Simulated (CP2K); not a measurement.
## HfS under changes of volume

One of the cells (17.016 Å³/atom); the others are scaled copies at fixed shape and fractional positions:

```
Hf S
1.0
     3.38520    0.00000    0.00000
    -1.69260    2.93167    0.00000
     0.00000    0.00000    3.42924
Hf S
1 1
Direct
  0.00000 0.00000 0.00000
  0.66667 0.33333 0.50000
```

The cell comes from a database or a generator and needn't be the stable form of this composition.

| Item | Value |
| --- | --- |
| Program | CP2K 2026.2 |
| Functional | PBE |
| Potentials or basis | POTENTIAL_UZH Hf GTH-PBE-q12, S GTH-PBE-q6; TZVP-MOLOPT-PBE-GTH basis |
| Density cutoff | 6123 eV |
| k mesh | 9 × 9 × 8 |
| Occupations | fermi-dirac, width 0.05 eV |
| Spin | no spin polarisation |

```csv
volume (Å³/atom),energy over the lowest point (meV/atom),pressure (GPa)
15.995,42.60,12.6
16.336,20.32,8.4
16.676,6.40,4.7
17.016,0.00,1.4
17.357,0.34,-1.6
17.697,?,?
18.037,18.59,-6.8
```

What does the run at 17.697 Å³/atom give?

Energy over the lowest point 6.75 meV/atom; pressure -4.3 GPa.

Worked out: A Birch-Murnaghan fit of order 3 (a polynomial in V^(-2/3)) to the other rows has its minimum at 17.17 Å³/atom with B0 = V·E''(V) = 153 GPa and B' = 4.3 at fixed shape and positions, which overstates the stiffness. It gives 6.74 meV/atom at 17.697 Å³/atom, against the run's 6.75, and -dE/dV = -4.3 GPa, against -4.3.

Energies are extrapolated to zero smearing.

Caveats: the basis of atomic orbitals isn't converged, which shifts pressures, moduli and gaps.

Time and hardware: 7 timed runs behind this (PBE single point; inputs of 2 atoms) took 40 to 54 s of wall time each (median 47 s), on one thread of Arm Neoverse V1. Launch command: `OMP_NUM_THREADS=1 cp2k.psmp -i hfs_eos.inp -o hfs_eos.out`. The hosts were shared with other jobs, which can slow a run.
